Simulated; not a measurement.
## SrAlGeH: single point with PBE

The system is SrAlGeH.

```
Sr Ge Al H
1.0
     4.26579    0.00000    0.00000
    -2.13290    3.69428    0.00000
     0.00000    0.00000    4.96727
Sr Ge Al H
1 1 1 1
Cartesian
  0.0345 2.5049 0.0069
  2.1432 1.2407 2.7874
  -0.0149 -0.0031 2.2562
  -0.0316 -0.0358 0.4982
```

The cell comes from a database or a generator and needn't be the stable form of this composition.

The cell isn't the ideal one: atoms moved at random, drawn with an rms of 0.05 Å.

```json
{
  "Program": "unnamed code",
  "Task": "single point",
  "Functional": "PBE",
  "Potentials or basis": "built-in PAW",
  "Cutoff": "420 eV (not typed: the program's choice for these potentials)",
  "k mesh": "7 × 7 × 6",
  "Occupations": "fermi-dirac, width 0.05 eV",
  "Spin": "no spin polarisation"
}
```

| Item | Value |
| --- | --- |
| Pressure | 0.2 GPa |
| Largest force | 0.263 eV/Å |
| Band gap on the k mesh | 0.69 eV, indirect (least direct gap 1.30 eV) |

Forces in eV/Å, atoms in the order of the input:
```
Sr  -0.179 -0.170 -0.047
Ge  -0.185 -0.088 -0.035
Al   0.231  0.124  0.003
H    0.133  0.134  0.079
```

Stress tensor (GPa, compression positive):
```
 0.32  0.02 -0.15
 0.02  0.17 -0.17
-0.15 -0.17  0.04
```

Levels at points of the mesh, in eV from the valence-band top:
```tsv
k point	band 11	band 12	band 13	band 14	band 15	band 16	band 17	band 18
(0.00, 0.00, 0.00)	-4.60	-1.36	-0.56	-0.44	1.40	3.19	3.25	4.45
(0.00, 0.00, -0.50)	-5.96	-0.18	-0.02	0.00	1.52	1.93	2.07	2.90
```

Run time: 5.5 s on 2 threads of Intel(R) Xeon(R) 6975P-C (Granite Rapids) (shared host), peak memory 0.54 GiB.

Caveat: odd divisions of the mesh miss points on the zone boundary, where band edges often lie, so the gap on the mesh can be too wide. A k mesh can miss the band edges.
